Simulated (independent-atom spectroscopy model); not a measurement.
# CsSb: X-ray optical constants

Material: CsSb, density 4.581 g/cm³ (from a cell in the Crystallography Open Database). Computed refractive index n = 1 − δ + iβ (Henke tables, independent atoms, no near-edge structure). The attenuation length counts photoabsorption alone, and no critical angle is given where β exceeds 0.3 δ.

```tsv
hν (eV)	δ	β	attenuation length (μm)	critical angle (°)
87.6	4.369e-03	4.481e-02	0.0251	–
183.3	9.804e-03	1.310e-03	0.411	8.02
661	7.066e-04	6.211e-04	0.240	–
903	5.938e-04	4.882e-04	0.224	–
1310	3.800e-04	1.774e-04	0.425	–
2293.2	1.368e-04	2.849e-05	1.51	0.948
4510.8	3.256e-05	6.133e-06	3.57	0.462
6930.3	1.609e-05	2.753e-06	5.17	0.325
```

The total electron density is 1.15 per Å³.
